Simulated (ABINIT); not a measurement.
HfS2:

```
Hf S
1.0
     3.63966    0.00000    0.00000
    -1.81983    3.15204    0.00000
     0.00000    0.00000    6.05556
Hf S
1 2
Direct
  0.00000 0.00000 0.00000
  0.33333 0.66667 0.23605
  0.66667 0.33333 0.76395
```

The cell is a database's computed one.

Base run:

```yaml
Program: ABINIT 10.8.3 (patched build)
Functional: AM05
Potentials_or_basis: JTH PAW PBE v2.0
Cutoff: 653 eV
k_mesh: 8 × 8 × 5
Occupations: fermi-dirac, width 0.05 eV
Spin: no spin polarisation
```

Its results: band gap on the k mesh 1.15 eV, indirect (least direct gap 1.86 eV); pressure -1.5 GPa; largest force 0.128 eV/Å.

Q: The run is repeated on the same cell with these changes: functional from AM05 to PW91. What comes out?

A: Band gap on the k mesh 1.21 eV, indirect (least direct gap 1.92 eV); pressure 1.3 GPa; largest force 0.144 eV/Å.

PW91 binds less tightly than AM05, so the same cell stands under more pressure.

Caveats: the PAW data sets were made with another functional, which shifts forces and pressure a little; spin-orbit coupling is left out, which moves the levels of the heavy elements; an odd mesh through Γ misses points on the zone boundary, where band edges often lie; this functional lacks dispersion, which binds the layers, so the pressure and a relaxed spacing across them are unreliable.

Wall times with 3 atoms in the input: PW91 single point, 61 s; AM05 single point, 64 s. They ran on one thread of Arm Neoverse V2. Launch command: `abinit run.abi > log 2>&1`. The times give a sense of scale, and aren't a controlled comparison. The hosts were shared with other jobs, which can slow a run.
